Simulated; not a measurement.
Input and command of a plane-wave DFT calculation:

```yaml
crystal:
  lattice:
    - [4.40143853, 0.0, 0.0]
    - [0.0, 4.40143853, 0.0]
    - [0.0, 0.0, 4.40143853]
  atoms:
    - { symbol: Al, position: [0.5, 0.5, 0.0] }
    - { symbol: Al, position: [0.5, 0.0, 0.5] }
    - { symbol: Al, position: [0.0, 0.5, 0.5] }
    - { symbol: Ga, position: [0.0, 0.0, 0.0] }
    - { symbol: "N", position: [0.74416343, 0.74416343, 0.25583657] }
    - { symbol: "N", position: [0.74416343, 0.25583657, 0.74416343] }
    - { symbol: "N", position: [0.25583657, 0.74416343, 0.74416343] }
    - { symbol: "N", position: [0.25583657, 0.25583657, 0.25583657] }
basis: {}
kpoints:
  mp_grid: { grid: [6, 6, 6] }
hamiltonian:
  xc: pbe
  pseudopotentials: { kind: paw, source: dft }
scf:
  occupations: { method: gaussian, width: 0.02 }
output:
  forces: true
  stress: true
  eigenvalues: true
```

```bash
dft run input.yaml --threads 2 --pin off --max-ram 5120MiB --backend cpu --events-out ev --progress --plain --runs-dir out
```

Processor: Intel(R) Xeon(R) Processor @ 2.50GHz (Skylake/Cascade Lake), 2 threads, on a host shared with other jobs.

How long does it run, and how much memory does it take?

About 26 s on 2 threads of Intel(R) Xeon(R) Processor @ 2.50GHz (Skylake/Cascade Lake) (shared host), peak memory 0.66 GiB. It solves 45 bands at 20 k points (the mesh reduced by symmetry) with about 6355 plane waves, in 9 SCF iterations.
